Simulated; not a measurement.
## YS: frozen-core PAW against all-electron methods

```xyz
2
Lattice="0.0414 2.7832 2.7832 2.7832 0.0414 2.7832 2.7832 2.7832 0.0414" Properties=species:S:1:pos:R:3 pbc="T T T"
Y     2.8039    2.8039    2.8039
S     0.0000    0.0000    0.0000
```

Atoms are numbered in the order listed.

The cell is the one relaxed in the Materials Project (mp-1534), not relaxed further here; entries there can be hypothetical. The listed cell was then made from it by scaling, straining or moving an atom.

Spin polarisation is left out, and whether a magnetic state lies lower isn't shown here.

Levels of theory: DFT, LDA, PAW with the program's default frozen-core files, scalar-relativistic; DFT, LDA, all-electron LAPW, scalar-relativistic.

For PAW: a Γ-centred 10×10×10 k mesh, Fermi–Dirac smearing of 0.03 eV, cutoff 420 eV, no spin polarisation; the PAW files were made with PBE, and the program remakes their frozen cores for this functional. LAPW targets a basis error of 0.25 meV/atom. The runs share mesh, smearing and spin set-up. Plane-wave (PAW) pressures include the program's estimate of the Pulay term.

Stress and pressure are positive in compression.

The change that made this cell: equal xy, yz and zx engineering shear strains of +1.5 %.

PAW results:

| quantity | PAW |
| --- | --- |
| pressure (GPa) | -5.71 |
| stress yz (GPa) | -0.29 |
| stress xz (GPa) | -0.29 |
| stress xy (GPa) | -0.29 |

Q: What does full-potential LAPW give for the same quantities?

A: 
```json
{"quantity": "pressure (GPa)", "LAPW": "-5.70"}
{"quantity": "stress yz (GPa)", "LAPW": "-0.29"}
{"quantity": "stress xz (GPa)", "LAPW": "-0.29"}
{"quantity": "stress xy (GPa)", "LAPW": "-0.29"}
```

Of two timed runs behind this (inputs of 2 atoms), the shorter took 4.9 s of wall time and the longer 28 s, on one thread (processor not recorded). The program was a development build.
